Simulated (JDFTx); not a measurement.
# MgSe (F-43m) in JDFTx: equation of state, part 2 of 2

JDFTx 1.7.0 (patched build). The steps go on from the part before.

## 8. Equation of state, PBEsol, 27.74 Å³/atom (volume scaled by 1.06)

MgSe.in

```
lattice \
    0.0000000000     5.7204971861     5.7204971861 \
    5.7204971861     0.0000000000     5.7204971861 \
    5.7204971861     5.7204971861     0.0000000000
coords-type Lattice
ion Se     0.7500000000     0.7500000000     0.7500000000 1
ion Mg     0.0000000000     0.0000000000     0.0000000000 1

ion-species pseudo/Se.upf
ion-species pseudo/Mg.upf
elec-cutoff 43 344
elec-ex-corr gga-PBEsol
kpoint-folding 8 8 8
elec-smearing Fermi 0.0018374661
elec-n-bands 19
electronic-SCF nIterations 100 energyDiffThreshold 1e-09
electronic-minimize nIterations 30 energyDiffThreshold 1e-7
forces-output-coords Cartesian

dump-name run.$VAR
dump End Ecomponents EigStats BandEigs Kpoints Forces Stress
```

Potentials or basis: PseudoDojo-SR-PBEsol-0.4.1-standard with smoothed tails.

Run with:

```sh
$ jdftx -c 1 -i MgSe.in -o MgSe.out
```

What it wrote:

```text
*************** JDFTx 1.7.0 (patched build) ***************

Input parsed successfully to the following command list (including defaults):
[... the input with its defaults ...]

---------- Setting up symmetries ----------

Found 48 point-group symmetries of the bravais lattice
Found 24 space-group symmetries with basis
Applied RMS atom displacement 0 bohrs to make symmetries exact.

---------- Initializing the Grid ----------
R =
[            0       5.7205       5.7205  ]
[       5.7205            0       5.7205  ]
[       5.7205       5.7205            0  ]
unit cell volume = 374.396
G =
[  -0.549182   0.549182   0.549182  ]
[   0.549182  -0.549182   0.549182  ]
[   0.549182   0.549182  -0.549182  ]
Minimum fftbox size, Smin = [  68  68  68  ]
Chosen fftbox size, S = [  70  70  70  ]

---------- Initializing tighter grid for wavefunction operations ----------
R =
[            0       5.7205       5.7205  ]
[       5.7205            0       5.7205  ]
[       5.7205       5.7205            0  ]
unit cell volume = 374.396
G =
[  -0.549182   0.549182   0.549182  ]
[   0.549182  -0.549182   0.549182  ]
[   0.549182   0.549182  -0.549182  ]
Minimum fftbox size, Smin = [  48  48  48  ]
Chosen fftbox size, S = [  48  48  48  ]

---------- Exchange Correlation functional ----------
Initalized PBEsol GGA exchange.
Initalized PBEsol GGA correlation.

---------- Setting up pseudopotentials ----------
Width of ionic core gaussian charges (only for fluid interactions / plotting) set to 0

Reading pseudopotential file 'pseudo/Se.upf':
  'Se' pseudopotential, 'PBESOL' functional
  Generated using ONCVPSP code by D. R. Hamann
  16 valence electrons, 3 orbitals, 6 projectors, 1001 radial grid points, with lMax = 2
    3D    l: 2   occupation: 10.0   eigenvalue: -1.952113
    4S    l: 0   occupation:  2.0   eigenvalue: -0.635470
    4P    l: 1   occupation:  4.0   eigenvalue: -0.239251
  Core radius for overlap checks: 1.83 bohrs.

Reading pseudopotential file 'pseudo/Mg.upf':
  'Mg' pseudopotential, 'PBESOL' functional
  Generated using ONCVPSP code by D. R. Hamann
  10 valence electrons, 3 orbitals, 4 projectors, 1001 radial grid points, with lMax = 1
    2S    l: 0   occupation:  2.0   eigenvalue: -2.925002
    2P    l: 1   occupation:  6.0   eigenvalue: -1.710720
    3S    l: 0   occupation:  2.0   eigenvalue: -0.171965
  Core radius for overlap checks: 1.50 bohrs.

Initialized 2 species with 2 total atoms.

Folded 1 k-points by 8x8x8 to 512 k-points.

---------- Setting up k-points, bands, fillings ----------
Adding inversion symmetry to k-mesh for non-inversion-symmetric unit cell.
Reduced to 29 k-points under symmetry.
Computing the number of bands and number of electrons
Calculating initial fillings.
nElectrons:  26.000000   nBands: 19   nStates: 29

----- Setting up reduced wavefunction bases (one per k-point) -----
average nbasis = 5042.482 , ideal nbasis = 5042.292

---------- Setting up ewald sum ----------
Optimum gaussian width for ewald sums = 2.598151 bohr.
Real space sum over 1331 unit cells with max indices [  5  5  5  ]
Reciprocal space sum over 2197 terms with max indices [  6  6  6  ]

---------- Allocating electronic variables ----------
Initializing wave functions:  linear combination of atomic orbitals
Note: number of bands (19) exceeds available atomic orbitals (14)
Se pseudo-atom occupations:   s ( 2 )  p ( 4 )  d ( 10 )
Mg pseudo-atom occupations:   s ( 2 2 )  p ( 6 )
	FillingsUpdate:  mu: +0.236059388  nElectrons: 26.000000
LCAOMinimize: Iter:   0  F: -170.7029895671996087  |grad|_K:  2.558e-03  alpha:  1.000e+00
	FillingsUpdate:  mu: +0.210035281  nElectrons: 26.000000
LCAOMinimize: Iter:   1  F: -170.7262048993803774  |grad|_K:  4.196e-05  alpha:  6.369e-01  linmin: -3.550e-02  cgtest:  1.177e-01
LCAOMinimize: Encountered beta<0, resetting CG.
[... 4 lines of inner loops ...]
	FillingsUpdate:  mu: +0.210044006  nElectrons: 26.000000
LCAOMinimize: Iter:   4  F: -170.7262136106479034  |grad|_K:  1.334e-08  alpha:  9.293e-01  linmin: -9.859e-03  cgtest:  1.069e-01
LCAOMinimize: Encountered beta<0, resetting CG.
LCAOMinimize: Converged (|Delta F|<1.000000e-06 for 2 iters).

-------- Electronic minimization -----------
Will mix electronic density at each iteration.
	FillingsUpdate:  mu: +0.210044006  nElectrons: 26.000000
	FillingsUpdate:  mu: +0.198905753  nElectrons: 26.000000
SCF: Cycle:  0   F: -170.774999348106178   dF: -4.879e-02   |Residual|: 1.007e-01   |deigs|: 1.176e-01
	FillingsUpdate:  mu: +0.187655547  nElectrons: 26.000000
SCF: Cycle:  1   F: -170.791015599629162   dF: -1.602e-02   |Residual|: 3.514e-02   |deigs|: 3.386e-02
	FillingsUpdate:  mu: +0.182990185  nElectrons: 26.000000
SCF: Cycle:  2   F: -170.792959774863448   dF: -1.944e-03   |Residual|: 8.427e-03   |deigs|: 1.562e-02
	FillingsUpdate:  mu: +0.184061532  nElectrons: 26.000000
SCF: Cycle:  3   F: -170.792981057481853   dF: -2.128e-05   |Residual|: 1.622e-03   |deigs|: 2.948e-03
	FillingsUpdate:  mu: +0.184034644  nElectrons: 26.000000
SCF: Cycle:  4   F: -170.792983683821006   dF: -2.626e-06   |Residual|: 9.157e-04   |deigs|: 5.961e-04
	FillingsUpdate:  mu: +0.184221257  nElectrons: 26.000000
SCF: Cycle:  5   F: -170.792984071188414   dF: -3.874e-07   |Residual|: 2.177e-04   |deigs|: 4.142e-04
	FillingsUpdate:  mu: +0.184227990  nElectrons: 26.000000
SCF: Cycle:  6   F: -170.792984106316453   dF: -3.513e-08   |Residual|: 1.140e-04   |deigs|: 4.124e-05
	FillingsUpdate:  mu: +0.184249975  nElectrons: 26.000000
SCF: Cycle:  7   F: -170.792984122771031   dF: -1.645e-08   |Residual|: 3.264e-05   |deigs|: 5.081e-05
	FillingsUpdate:  mu: +0.184249300  nElectrons: 26.000000
SCF: Cycle:  8   F: -170.792984125825456   dF: -3.054e-09   |Residual|: 1.204e-05   |deigs|: 3.329e-05
	FillingsUpdate:  mu: +0.184251162  nElectrons: 26.000000
SCF: Cycle:  9   F: -170.792984126755357   dF: -9.299e-10   |Residual|: 3.380e-06   |deigs|: 2.845e-05
	FillingsUpdate:  mu: +0.184251355  nElectrons: 26.000000
SCF: Cycle: 10   F: -170.792984127063846   dF: -3.085e-10   |Residual|: 1.908e-06   |deigs|: 2.606e-05
SCF: Converged (|Delta E|<1.000000e-09 for 2 iters).

Setting wave functions to eigenvectors of Hamiltonian

# Stress tensor in Cartesian coordinates [Eh/a0^3]:
[  8.38218e-05            0            0  ]
[            0  8.38218e-05            0  ]
[            0            0  8.38218e-05  ]

# Ionic positions in lattice coordinates:
ion Se   0.750000000000000   0.750000000000000   0.750000000000000 1
ion Mg   0.000000000000000   0.000000000000000   0.000000000000000 1

# Forces in Cartesian coordinates:
force Se   0.000000000000000   0.000000000000000  -0.000000000000000 1
force Mg  -0.000000000000000   0.000000000000000  -0.000000000000000 1

# Energy components:
   Eewald =      -82.5466016040995072
       EH =       64.5404962315418658
     Eloc =     -172.3014515234080193
      Enl =      -70.5984641183138137
      Exc =      -31.7733046271685957
 Exc_core =        9.7100872023722058
       KE =      112.1762543120121904
-------------------------------------
     Etot =     -170.7929841270636757
       TS =        0.0000000000001669
-------------------------------------
        F =     -170.7929841270638462

IonicMinimize: Iter:   0  F: -170.792984127063846  |grad|_K:  1.236e-36
IonicMinimize: Converged (|grad|_K<1.000000e-04).

#--- Lowdin population analysis ---
# oxidation-state Se -1.217
# oxidation-state Mg +1.359

Dumping 'run.eigStats' ...
	eMin: -2.587142 at state 0 ( [ +0.000000 +0.000000 +0.000000 ] spin 0 )
	HOMO: +0.140094 at state 0 ( [ +0.000000 +0.000000 +0.000000 ] spin 0 )
	mu  : +0.184251
	LUMO: +0.223688 at state 0 ( [ +0.000000 +0.000000 +0.000000 ] spin 0 )
	eMax: +0.633847 at state 20 ( [ +0.000000 +0.500000 +0.500000 ] spin 0 )
	HOMO-LUMO gap: +0.083593
	Optical gap  : +0.083593 at state 0 ( [ +0.000000 +0.000000 +0.000000 ] spin 0 )
Done!
[note: mu as printed may lie anywhere between the filled and the empty levels]
```

Run time: 2 min. Hardware: 1 thread of Arm Neoverse V1, shared host; peak memory 0.19 GiB.

What came out:

- Free energy: -4647.5139 eV
- Pressure: -2.5 GPa
- Band gap on the k mesh: 2.27 eV, direct
- Loewdin charges: Se -1.22; Mg +1.36 e

## 9. Equation of state, PBEsol

Potentials or basis: PseudoDojo-SR-PBEsol-0.4.1-standard with smoothed tails.

No new run: the results of the series are fitted here.

Results:

| Quantity | Value |
| --- | --- |
| Equilibrium volume | 26.17 Å³/atom |
| Bulk modulus | 48 GPa |
| Pressure derivative of the bulk modulus | 4.0 |

Energy against volume, from the lowest point:
```csv
volume (Å³/atom),energy (meV/atom)
24.600,15.54
25.123,6.68
25.646,1.62
26.170,0.00
26.693,1.49
27.216,5.79
27.740,12.63
```
